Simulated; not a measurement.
RbNbWO6: ¹⁷O NMR of the central transition

Cell: a computed structure from the Materials Project (it need not be an observed phase).

Space group Imma (No. 74); a = 7.4122, b = 7.4805, c = 10.5602 Å.

| site | Wyckoff | site symmetry | x | y | z |
| --- | --- | --- | --- | --- | --- |
| Rb | 4e | mm2 | 0.5000 | 0.7500 | 0.3739 |
| Nb | 4b | 2/m.. | 0.0000 | 0.5000 | 0.5000 |
| W | 4c | .2/m. | 0.2500 | 0.2500 | 0.2500 |
| O7 | 4e | mm2 | 0.5000 | 0.2500 | 0.3090 |
| O8 | 4e | mm2 | 0.0000 | 0.7500 | 0.4363 |
| O9 | 16j | 1 | 0.6904 | 0.4325 | 0.1272 |

One atom of each set is listed; the run and its k-mesh use a cell of 18 atoms with edges of 7.46, 7.46, 7.46 Å.

All values are calculated (DFT, r2SCAN, plane waves and PAW, scalar-relativistic, 500 eV cutoff, Γ-centred 4×4×4 k-points, Fermi–Dirac smearing 0.02 eV), not measured.

¹⁷O has I = 5/2 and Q = -25.58 mb (Pyykkö 2018); at 35.2 T its Larmor frequency is ν₀ = 203.3 MHz. Only the quadrupole interaction is simulated: positions count from each site's isotropic chemical shift, and J coupling is left out, as are shift anisotropy and dipolar coupling, which fast spinning averages.

Q: Give C_Q, η, the quadrupolar product P_Q = |C_Q|(1 + η²/3)^½, the second-order isotropic shift and the breadth of the pattern (fast magic-angle spinning) for each O site.

A: 

```json
{"site": "O7", "first shell": "2 W at 1.95 Å, angle 143°; also 1 Rb at 3.35 Å", "C_Q (MHz)": "-2.35", "η": "0.00", "P_Q (MHz)": "2.35", "δ_QIS (ppm)": "-0.801", "breadth (kHz)": "0.350"}
{"site": "O8", "first shell": "2 Nb at 1.99 Å, angle 140°; also 1 Rb at 3.28 Å", "C_Q (MHz)": "0.278", "η": "0.76", "P_Q (MHz)": "0.304", "δ_QIS (ppm)": "-0.0134", "breadth (kHz)": "0.00623"}
{"site": "O9", "first shell": "1 W at 1.93 Å, 1 Nb at 2.01 Å, angle 142°; also 1 Rb at 3.30 Å", "C_Q (MHz)": "-1.22", "η": "0.99", "P_Q (MHz)": "1.41", "δ_QIS (ppm)": "-0.288", "breadth (kHz)": "0.128"}
```

δ_QIS = −(ν_Q²/30ν₀²)[I(I+1) − 3/4](1 + η²/3) × 10⁶ ppm with ν_Q = 3|C_Q|/[2I(2I−1)]; it falls as 1/B₀² in ppm, and the breadth as 1/B₀ in kHz.

At O7 V_zz runs parallel to the line that joins its two neighbours (within 1°).

At this cell the r2SCAN pressure is -8 GPa, so with r2SCAN the cell would shrink if it were relaxed. The entry's cell may itself be off. The largest force is 0.7 eV/Å, so the atoms aren't at the calculated equilibrium and relaxing them would move these values. Without spin–orbit coupling the gradients at and beside W can be off by some per cent, at some sites by more.

The run behind this (18 atoms in its input) took 89 s on one thread of Arm Neoverse V2. The command was `dft run input.yaml --threads 1 --pin off --max-ram 2560MiB --backend cpu --events-out ev --progress --plain --runs-dir out`. The host was shared, and the program was a development build.
